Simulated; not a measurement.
# As2O3, one structure, two calculations

Cell: a COD entry whose atoms were relaxed with PBE, the cell held.

```cif
data_As2O3
_symmetry_space_group_name_H-M 'Fd-3m:1'
_symmetry_Int_Tables_number 227
_cell_length_a 11.0734
_cell_length_b 11.0734
_cell_length_c 11.0734
_cell_angle_alpha 90.000
_cell_angle_beta 90.000
_cell_angle_gamma 90.000
loop_
_atom_site_label
_atom_site_type_symbol
_atom_site_symmetry_multiplicity
_atom_site_Wyckoff_symbol
_atom_site_fract_x
_atom_site_fract_y
_atom_site_fract_z
As As 32 e 0.3956 0.3956 0.8956
O O 48 f 0.5723 0.7500 0.2500
```

One atom of each set is listed; the run and its k-mesh use a cell of 20 atoms with edges of 7.83, 7.83, 7.83 Å.

First run. Level of theory: DFT, PBE, plane waves and PAW, scalar-relativistic, 420 eV cutoff, Γ-centred 3×3×3 k-points, Fermi–Dirac smearing 0.02 eV.

| site | V_zz (10²¹ V/m²) | η |
| --- | --- | --- |
| As | -25.8 | 0.00 |
| O | 11.64 | 0.82 |

Second run. The same atoms and settings, except that the functional is PBEsol.

Problem. Given the first result, estimate the second.

Solution. 

| site | V_zz | η | change of V_zz |
| --- | --- | --- | --- |
| As | -25.3 | 0.00 | +0.47 |
| O | 11.42 | 0.82 | -0.22 |

The largest change of V_zz is on As, from -25.8 to -25.3. In per cent, |V_zz| changes by -2 on As, -2 on O (all sites that start above 0.5).

For the second run: The largest force is 0.4 eV/Å, so the atoms aren't at the calculated equilibrium and relaxing them would move these values.

Of two timed runs behind this (inputs of 20 atoms), the shorter needed 14 s of wall time and the longer 45 s, on one thread of Intel Xeon Platinum 8375C (Ice Lake). Launch command: `dft run input.yaml --threads 1 --pin off --max-ram 2560MiB --backend cpu --events-out ev --progress --plain --runs-dir out`. The hosts were shared, and the program was a development build.
